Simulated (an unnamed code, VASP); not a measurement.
One calculation of RbBr, two programs

```
Rb Br
1.0
     4.07017    0.00000    0.00000
     0.00000    4.07017    0.00000
     0.00000    0.00000    4.07017
Rb Br
1 1
Direct
  0.00000 0.00000 0.00000
  0.50000 0.50000 0.50000
```

The cell comes from a database or a generator and needn't be the stable form of this composition.

Alike in both runs: functional PBEsol; k mesh 6 × 6 × 6; occupations gaussian, width 0.02 eV; no spin polarisation.

The unnamed code relaxed the structure, and its values are those at the end. VASP's run is a single point on that final structure, the one shown.

|  | VASP | unnamed code |
| --- | --- | --- |
| version | VASP 6.6.1 | unnamed code |
| potentials or method | VASP PAW PBE potentials, release 64 (Rb_sv, Br) | scalar-relativistic, plane waves, PAW |
| plane-wave cutoff (eV) | 520 | 420 |
| valence electrons in the cell | 16 | 16 |

The unnamed code gave:

* gap on the k mesh at the Fermi level (eV): 4.04
* least direct gap on the mesh (eV): 4.20
* pressure (GPa): 0.0

Question: Which values does VASP return?

Answer: gap on the k mesh at the Fermi level (eV): 4.04; least direct gap on the mesh (eV): 4.20; pressure (GPa): 0.1.

Caveats: the PAW data sets were made with another functional, which shifts forces and pressure a little (VASP). Expect the measured gap to be larger: semilocal functionals such as PBEsol lack the derivative discontinuity. A k mesh can miss the band edges.

Run times:

|  | unnamed code | VASP |
| --- | --- | --- |
| wall time | 3.8 s | not given |
| run on | 1 thread | 1 core |
| processor | Intel Xeon Platinum 8488C (Sapphire Rapids) | AMD EPYC 7571 |
| launch command | `dft run input.yaml --threads 1 --pin off --max-ram 2048MiB --backend cpu --events-out ev --progress --plain --runs-dir out` | `mpirun -np 1 vasp_std > vasp.out` |

Each run was timed once on a host shared with other jobs, which can slow it. The unnamed code's time covers its whole relaxation, of 4 steps. The unnamed code was a development build. These times show the scale of the cost.
